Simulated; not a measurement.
The system is NiS (Millerite).

```xyz
6
Lattice="4.8095 2.7768 1.0500 -4.8095 2.7768 1.0500 0.0000 -5.5535 1.0500" Properties=species:S:1:pos:R:3 pbc="T T T"
Ni    1.2670    0.7315    0.2772
Ni    0.0000   -1.4630    0.2772
Ni   -1.2670    0.7315    0.2772
S    -1.6218   -0.9363    1.9416
S     0.0000    1.8727    1.9416
S     1.6218   -0.9363    1.9416
```

Base run:

```yaml
Program: an electronic-structure code
Functional: PBEsol
Potentials_or_basis: built-in PAW
Cutoff: "420 eV (not typed: the program's choice for these potentials)"
k_mesh: 8 × 8 × 8
Occupations: fermi-dirac, width 0.05 eV
Spin: collinear spin, ferromagnetic start
Starting_moments: "[2.0, 2.0, 2.0, 0.0, 0.0, 0.0] μB"
Fixed_moment: 6 μB
```

Its results: pressure 5.3 GPa; site moments Ni +1.29; S +0.46 μB; largest force 0.420 eV/Å.

Question: The run is repeated on the same cell with these changes: fixed moment from 6 μB to 1.5 μB; moments at the start from [2.0, 2.0, 2.0, 0.0, 0.0, 0.0] to [0.5, 0.5, 0.5, 0.0, 0.0, 0.0]. What comes out?

Answer: Pressure -6.7 GPa; site moments Ni +0.36; S +0.09 μB; largest force 0.127 eV/Å.

Caveats: the total moment is fixed, so each spin has its own Fermi level; the PAW data sets come from PBE, with cores solved anew for the run's functional, which leaves a small shift of forces and pressure; the thresholds are loose for stress.

Of two timed runs behind this (PBEsol single point; inputs of 6 atoms), the shorter took 33 s of wall time and the longer 46 s, on 2 threads of Arm Neoverse V2. Launch command: `dft run input.yaml --threads 2 --pin off --max-ram 5632MiB --backend cpu --events-out ev --progress --plain --runs-dir out`. The hosts were shared with other jobs. The program was a development build.
